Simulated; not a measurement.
CaF2 (Fluorite):

```
Ca F
1.0
     0.00000    2.73100    2.73100
     2.73100    0.00000    2.73100
     2.73100    2.73100    0.00000
Ca F
1 2
Direct
  0.00000 0.00000 0.00000
  0.75000 0.75000 0.75000
  0.25000 0.25000 0.25000
```

Program: an electronic-structure code. Alike in all runs: potentials or basis built-in PAW; no spin polarisation; cell as given.

**Question.** Order these runs on this cell by their band gap on the k mesh, lowest first.
A. level LDA; k mesh 8 × 8 × 8; cutoff (eV) 420; smearing fixed; mesh quality not flagged
B. level r2SCAN50; k mesh 4 × 4 × 4; cutoff (eV) 500; smearing fermi-dirac 0.05 eV; points for each segment of the path 4; mesh quality coarse
C. level r2SCANh; k mesh 4 × 4 × 4; cutoff (eV) 500; smearing fermi-dirac 0.05 eV; points for each segment of the path 4; mesh quality coarse

**Answer.** A (6.93 eV), C (8.97 eV), B (13.15 eV).

Caveats: some runs use coarse meshes.

A k mesh can miss the band edges.

Runs at the PBE level aren't shown here.

Run times: 3 timed runs behind this (inputs of 3 atoms) needed 6.1 to 71 s of wall time each, on 2 threads of Arm Neoverse V1. The hosts were shared with other jobs. The program was a development build.
